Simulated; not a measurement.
# CdTe (P6_3mc) under pressure

```yaml
crystal:
  lattice:
    - [4.52486, 0.00000, 0.00000]
    - [-2.26243, 3.91864, 0.00000]
    - [0.00000, 0.00000, 7.42671]
  atoms:
    - { symbol: Cd, position: [0.33333, 0.66667, 0.00040] }
    - { symbol: Cd, position: [0.66667, 0.33333, 0.50040] }
    - { symbol: Te, position: [0.33333, 0.66667, 0.37460] }
    - { symbol: Te, position: [0.66667, 0.33333, 0.87460] }
```

This is the zero-pressure cell under LDA. Cell and atoms are relaxed by PAW (default files of the program, cutoff 420 eV, stress met within about 0.05 GPa) at each pressure, in this structure whether or not another phase would take over; P is the pressure reached, less that of this cell. Levels come from LDA, all-electron LAPW, scalar-relativistic; k mesh 6×6×4, fixed occupations, basis error target 0.5 meV/atom. Conduction levels are in eV over the valence top (at Γ), at fixed fractional wave vectors.

```tsv
P (GPa)	V/V₀	c/a	Γ	A ∥ z	L (oblique)	M ⊥ z
-2.00	1.0504	1.6384	0.502	1.832	2.106	2.320
0.00	1.0000	1.6413	0.651	1.916	2.104	2.286
2.01	?	?	?	?	?	?
4.01	0.9293	1.6461	0.877	2.034	2.076	2.210
7.00	0.8908	1.6511	1.005	2.099	2.040	2.156
10.00	0.8591	1.6586	1.106	2.159	1.992	2.109
14.99	0.8166	1.6778	1.214	2.261	1.884	2.047
```

Question: Fit the third-order Birch-Murnaghan equation to the rows shown.

Answer: With f = [(V₀/V)^(2/3) − 1]/2, the normalised pressure F = P/[3f(1 + 2f)^(5/2)] is 44.8 GPa at f = -0.0161, 47.3 GPa at f = 0.0250, 48.0 GPa at f = 0.0401, 48.6 GPa at f = 0.0533, 49.3 GPa at f = 0.0723. The line F = B₀[1 + (3/2)(B′ − 4)f] gives B₀ = 45.8 GPa and B′ = 4.8.

Question: What are the volume deformation potentials and pressure coefficients of these levels at zero pressure?

Answer: 

```csv
level,dE/dlnV (eV),dE/dP = −(dE/dlnV)/B₀ (meV/GPa),mean slope up to 4.0 GPa (meV/GPa)
Γ,-3.11,67.8,56.5
A ∥ z,-1.64,35.9,29.2
L (oblique),0.13,-2.8,-7.1
M ⊥ z,0.86,-18.7,-18.9
```

dE/dlnV is the slope of a cubic fit in ln V at V₀. The last column is read from two rows and shows how the slope bends with pressure.

Question: Fill the row at 2.01 GPa.

Answer: The fits give V/V₀ = 0.9610 and Γ = 0.774 eV. Computed: V/V₀ = 0.9612, c/a = 1.6430, Γ = 0.774, A ∥ z = 1.980, L (oblique) = 2.095, M ⊥ z = 2.247.

Keep in mind: the structure is a database entry and needn't be the stable phase; no other phase was computed; many crystals of this kind change structure within this range, and rows or crossings beyond such a change describe a metastable lattice; no spin-orbit coupling on heavy atoms; the frozen-core PAW files of the relaxations were fitted under PBE, their cores solved anew for this functional; semilocal gaps are low, and the spacing of valleys can be off by tenths of an eV; levels are read at fixed fractional k, so an edge that moves off these points is missed.

Time and hardware: 14 timed runs behind this (inputs of 4 atoms) needed 39 s to 2.3 min of wall time each (median 74 s), on one thread of Arm Neoverse V2 or Intel Xeon Platinum 8488C (Sapphire Rapids). Launch command: `dft run input.yaml --threads 1 --pin off --max-ram 3072MiB --backend cpu --events-out ev --progress --plain --runs-dir out`. The hosts were shared, so the times are rough. The program was a development build.
